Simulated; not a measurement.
**PbCl2 — 37Cl NMR of the central transition**

Cell: a Materials Project structure (computed, not necessarily an observed phase), atoms as given.

```cif
data_PbCl2
_symmetry_space_group_name_H-M 'P2_1/c'
_symmetry_Int_Tables_number 14
_cell_length_a 10.0690
_cell_length_b 4.2440
_cell_length_c 15.6256
_cell_angle_alpha 90.000
_cell_angle_beta 90.179
_cell_angle_gamma 90.000
loop_
_atom_site_label
_atom_site_type_symbol
_atom_site_symmetry_multiplicity
_atom_site_Wyckoff_symbol
_atom_site_fract_x
_atom_site_fract_y
_atom_site_fract_z
Pb1 Pb 4 e 0.3452 0.2817 0.6556
Pb2 Pb 4 e 0.8461 0.7537 0.0947
Cl9 Cl 4 e 0.6940 0.2568 0.5024
Cl10 Cl 4 e 0.8078 0.2472 0.2519
Cl14 Cl 4 e 0.9473 0.7502 0.4168
Cl16 Cl 4 e 0.4476 0.2638 0.8335
```

One atom of each set is listed.

The numbers come from a DFT calculation (r2SCAN, plane waves and PAW, scalar-relativistic, 500 eV cutoff, Γ-centred 3×7×2 k-points, Fermi–Dirac smearing 0.01 eV).

37Cl has I = 3/2 and Q = -63.93 mb (Pyykkö 2018); at 16.4 T its Larmor frequency is ν₀ = 57.0 MHz. Only the quadrupole interaction is simulated: positions count from each site's isotropic chemical shift, and shift anisotropy, dipolar and J coupling are left out.

Problem. Give C_Q, η, the quadrupolar product P_Q = |C_Q|(1 + η²/3)^½, the second-order isotropic shift and the breadth of the pattern (static powder) for each Cl site.

Solution. 

| site | first shell | C_Q (MHz) | η | P_Q (MHz) | δ_QIS (ppm) | breadth (kHz) |
| --- | --- | --- | --- | --- | --- | --- |
| Cl9 | 4 Pb at 2.95–3.39 Å | 13.0 | 0.09 | 13.0 | -1297 | 416 |
| Cl10 | 4 Pb at 2.91–3.29 Å | 12.8 | 0.35 | 13.1 | -1318 | 494 |
| Cl14 | 4 Pb at 2.96–3.15 Å | -6.12 | 0.27 | 6.20 | -295 | 106 |
| Cl16 | 4 Pb at 2.93–3.17 Å | -6.42 | 0.21 | 6.47 | -322 | 112 |

δ_QIS = −(ν_Q²/30ν₀²)[I(I+1) − 3/4](1 + η²/3) × 10⁶ ppm with ν_Q = 3|C_Q|/[2I(2I−1)]; it falls as 1/B₀² in ppm, and the breadth as 1/B₀ in kHz.

Without spin–orbit coupling the gradients at and beside Pb can be off by some per cent, at some sites by more.

Hardware: 4 threads of Arm Neoverse N1 (aarch64; 36 cores open to the job, memory cap 8.0 GiB, no GPU), a shared host with a load of 0.8 a core. Wall time 2.3 min, CPU time 9 min, peak memory 4.1 GiB.
